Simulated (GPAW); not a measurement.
Runs of GPAW 26.7.0 on Pb. The typed cell holds 1 atom: a = 3.476 Å, b = 3.523 Å, c = 3.499 Å, α = 59.64°, β = 59.57°, γ = 60.06°. 

```csv
task,level,potentials or basis,cell,k mesh,cutoff (eV),maxiter,optimizer,fmax,max steps,convergence,gap on the mesh (eV),pressure (GPa)
relaxation of cell and atoms,LDA,"the program's PAW data sets (release 1.2.1) made for this functional, pw","relaxed from: cell sheared at random, sigma 0.01, atoms nudged by 0.01 Å",9 × 9 × 9,600,150,BFGS,0.02 eV/Å,100,-,none,0.0
optical spectrum,RPBE,"the program's PAW data sets (release 1.2.1) made for this functional, pw","cell sheared at random, sigma 0.01, atoms nudged by 0.01 Å",8 × 7 × 8,450,150,-,-,-,-,none,-
single point,PBE+D3(BJ),"GPAW PAW data sets (gpaw-data 1.2.1), pw","cell sheared at random, sigma 0.01, atoms nudged by 0.01 Å",9 × 9 × 9,600,150,-,-,-,-,none,0.1
single point,PBE,"GPAW PAW data sets (gpaw-data 1.2.1), pw","cell sheared at random, sigma 0.01, atoms nudged by 0.01 Å",9 × 9 × 9,600,150,-,-,-,-,none,(a)
```

Alike in all rows: no spin polarisation; smearing fermi-dirac 0.05 eV.

Fill in the values left out.

(a) 2.4.

Caveats: the real-space grid changes only in steps as the cell moves (some runs); the intraband term hangs on this k mesh (some runs); the long-wavelength limit can be off by a per cent or two (some runs); pairwise dispersion overbinds metals, which lowers pressure and volume (some runs).

A k mesh can miss the band edges, and the runs leave out spin-orbit coupling on Pb.

A gap of «none» marks a metal or a gap under the smearing width.

Not every run made on this cell is shown here.

Cost: 4 timed runs behind this took 46 s to 5.1 min of wall time each, on one thread of various AMD EPYC and Arm Neoverse processors. Of these: PBE+D3(BJ) single point, 46 s; PBE single point, 47 s; LDA cell relaxation, 1.9 min. This isn't a like-for-like benchmark. The hosts were shared with other jobs.
